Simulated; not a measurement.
# The polar optical mode of ZnSe at 12 GPa, worked through

Level of theory: DFT LDA, scalar-relativistic, plane waves, PAW. Settings: 420 eV plane-wave cutoff, Γ-centred 10×10×10 mesh, fixed occupations. No spin polarisation. Phonons by linear response, acoustic sum rule imposed.

The cell, relaxed at 12 GPa:
```
Zn Se
1.0
     0.00000    2.66947    2.66947
     2.66947    0.00000    2.66947
     2.66947    2.66947    0.00000
Zn Se
1 1
Direct
  0.00000 0.00000 0.00000
  0.75000 0.75000 0.75000
```

At this pressure the crystal is close to a known change of phase. The run warned that the force constants aren't converged on this k mesh, so the frequencies and all that is formed from them are rough.

Linear response gives ν_TO = 267.1 cm⁻¹, Born charges ±1.769 e (positive on Zn) and ε∞ = 7.294. The primitive cell holds 38.046 Å³, and the masses are 65.380 and 78.971 amu.

Question: Find ν_LO and the static dielectric constant.

Answer: The long-wave field adds a restoring force: ω_LO² − ω_TO² = Z*²e²/(ε_vac ε∞ μV). In these units ν_LO² − ν_TO² = 4.92064×10⁷ Z*²/(μ V ε∞) cm⁻², with μ = m₁m₂/(m₁ + m₂) = 35.768 amu: 15508 cm⁻². So ν_LO = √(267.1² + 15508) = 294.7 cm⁻¹, and the run gives 294.7. Lyddane–Sachs–Teller then gives ε0 = ε∞ (ν_LO/ν_TO)² = 8.88, against 8.88 in the run (it forms both from the same three quantities, so the match checks the arithmetic only). Between ν_TO and ν_LO the dielectric function is negative and an undamped crystal reflects fully: a reststrahlen band from 33.9 to 37.4 μm.

Question: What do the Clausius–Mossotti polarisability and the Szigeti charge come to?

Answer: With the Lorentz local field, α = (3V/4π)(ε∞ − 1)/(ε∞ + 2) = 6.15 Å³ for the pair, and e_S = 3Z*/(ε∞ + 2) = 0.57 e. The Born charge includes the electrons' response to the dipole's own local field, and e_S takes that enhancement out. The Lorentz field assumes point-like polarisable ions, a poor picture once ε∞ is this large, since the electron clouds then overlap or are shared, so both numbers are formal here.

Question: How strongly does a slow electron couple to the LO mode?

Answer: For one isotropic parabolic band, Fröhlich's constant is α_F = (1/ε∞ − 1/ε0) √(m* Ry/ħω_LO), with Ry = 13.606 eV, ħω_LO = 36.5 meV and m* in free-electron masses: α_F = 0.0245 × 19.30 × √m* = 0.47 √m*. The band mass isn't part of this run; for m* = 0.1, 0.3 and 1 it gives 0.15, 0.26, 0.47. In weak coupling the polaron lies α_F ħω_LO below the band edge (9 meV at m* = 0.3) with a mass m*(1 + α_F/6); past α_F of about 5 or 6 that expansion fails. A semilocal functional's ε∞ tends to be too large, which taken alone lowers α_F.

Cost: 1 run of about 0.85 core-minutes, on Intel Xeon 6975P-C (Granite Rapids) (shared hosts).

The lattice adds only a modest share to the static dielectric constant, which rises from 7.294 to about 8.88, so most of the screening is electronic. This fits a partly covalent, tetrahedrally bonded semiconductor: polar enough to split the optical modes, but with valence electrons polarisable enough to weaken the long-range field that drives the splitting. The difference of the squared frequencies depends on the Born charge, ε∞, volume and masses, not on the short-range force constants. It is therefore a sounder measure of polarity here than either frequency or the lattice part of ε0.

The same strong electronic screening keeps the Fröhlich coupling weak for all the masses tried. Conduction electrons in ZnSe, in a light, largely s-like band, probably belong towards the lower end of that range. A real TO frequency at the zone centre doesn't establish stability near the phase change, since in zinc-blende crystals compression typically softens transverse acoustic modes at the zone boundary instead.
